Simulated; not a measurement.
A crystal relaxed with r2SCAN has space group P-3m1 (No. 164) and a = 4.236 Å, c = 7.674 Å.

```csv
atom,site,x,y,z
Sr,2d,0.6667,0.3333,0.6785
Xx,1b,0.0000,0.0000,0.5000
Xx,2d,0.6667,0.3333,0.3568
I,1a,0.0000,0.0000,0.0000
```

With r2SCAN the valence top lies at A and the conduction bottom at H–A (0.48 of the way from H), 2.65 eV higher; the smallest vertical gap, at A, is 3.24 eV. With HSE06 the valence top lies at A and the conduction bottom at H–A (0.48 of the way from H), 2.99 eV higher; the smallest vertical gap, at A, is 3.59 eV. Meshes: r2SCAN 12×12×4, HSE06 6×6×2. r2SCAN's ε∞ is 4.2 along x and y, 4.1 along z.

Problem. Which element is Xx?
A. H
B. Br
C. Na
D. Rb

Solution. A. Xx is H: Sr2H3I (P-3m1) from a database of computed structures. Sr is surrounded by 7 H at 2.46–2.80 Å and 3 I at 3.47 Å; H is surrounded by 6 Sr at 2.80 Å; H is surrounded by 4 Sr at 2.46–2.47 Å and 3 I at 3.67 Å; I is surrounded by 6 Sr at 3.47 Å and 6 H at 3.67 Å.

Spin-unpolarised throughout; all numbers are computed.

No spin-orbit coupling is included; it can move band edges with weight on the heavy atoms by tenths of an eV.

Where an edge lies off the special points, it is a point of the mesh or the k point where a search put PBE's edge or least direct gap, reused for the other functionals, whose own edges may lie a little apart.

The meshes of the hybrids are coarse, so their gaps aren't converged to the digits shown.

Time and hardware: 8 timed runs behind this (inputs of 6 atoms) took 3.3 to 98 s of wall time each (median 11 s), on 4 threads of Arm Neoverse V2. Of these: PBE relaxation, 4.6 s; PBE band structure, 4.9 s; r2SCAN single point, 8.5 s; r2SCAN relaxation, 14 s; HSE06 single point, 42 s. Each time covers all that its run computed. The hosts were shared with other jobs. The program was a development build.
